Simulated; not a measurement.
Quadrupolar parameters in B₁₃C₂

The cell is a computed structure from the Materials Project (it need not be an observed phase).

Space group R-3m:H (No. 166); a = 5.6487, c = 12.0875 Å, γ = 120.00°.

| site | Wyckoff | site symmetry | x | y | z |
| --- | --- | --- | --- | --- | --- |
| B1 | 3b | -3m | 0.0000 | 0.0000 | 0.5000 |
| B2 | 18h | .m | 0.1616 | 0.8384 | 0.6418 |
| B8 | 18h | .m | 0.8946 | 0.1054 | 0.1132 |
| C | 6c | 3m | 0.0000 | 0.0000 | 0.6188 |

One atom of each set is listed; the run and its k-mesh use a cell of 15 atoms with edges of 5.18, 5.18, 5.18 Å.

The numbers come from a DFT calculation (PBE, plane waves and PAW, scalar-relativistic, 420 eV cutoff, Γ-centred 7×7×7 k-points, Fermi–Dirac smearing 0.05 eV).

C_Q = eQV_zz/h, which is 24.18 MHz for Q = 1 b and V_zz = 10²¹ V/m²; η = (V_xx − V_yy)/V_zz.

¹⁰B: I = 3, Q = 84.59 mb. Quadrupole moments are those of Pyykkö's year-2017 table.

**Question.** What field gradients does the calculation give at each kind of site?

**Answer.** 

```csv
site,atoms,first shell,"V_xx, V_yy, V_zz (10²¹ V/m²)",η,C_Q (MHz)
B1,1,"2 C at 1.44 Å, angle 180°","2.73, 2.73, -5.46",0.00,-11.2
B2,6,"1 C at 1.61 Å, 5 B at 1.78–1.81 Å","0.038, 0.54, -0.57",0.87,-1.18
B8,6,6 B at 1.76–1.81 Å,"0.29, 0.32, -0.61",0.04,-1.25
C,2,4 B at 1.44–1.61 Å,"0.61, 0.61, -1.21",0.00,–
```

An axis of threefold or higher order runs through B1 and C, so V_zz lies along it and η is zero.

C has no stable isotope with a ground-state quadrupole moment in the table, so no C_Q is given.

The largest force is 0.3 eV/Å, so the atoms aren't at the calculated equilibrium and relaxing them would move these values. With no gap above 0.1 eV, as in a metal, the gradients converge slowly in k; expect changes of a tenth or more on a denser mesh.

Run time: a run of the calculation behind this (15 atoms in its input) took 16 s on one thread of Arm Neoverse V1. Command: `dft run input.yaml --threads 1 --pin off --max-ram 2560MiB --backend cpu --events-out ev --progress --plain --runs-dir out`. The host was shared, so the time is rough. The program was a development build.
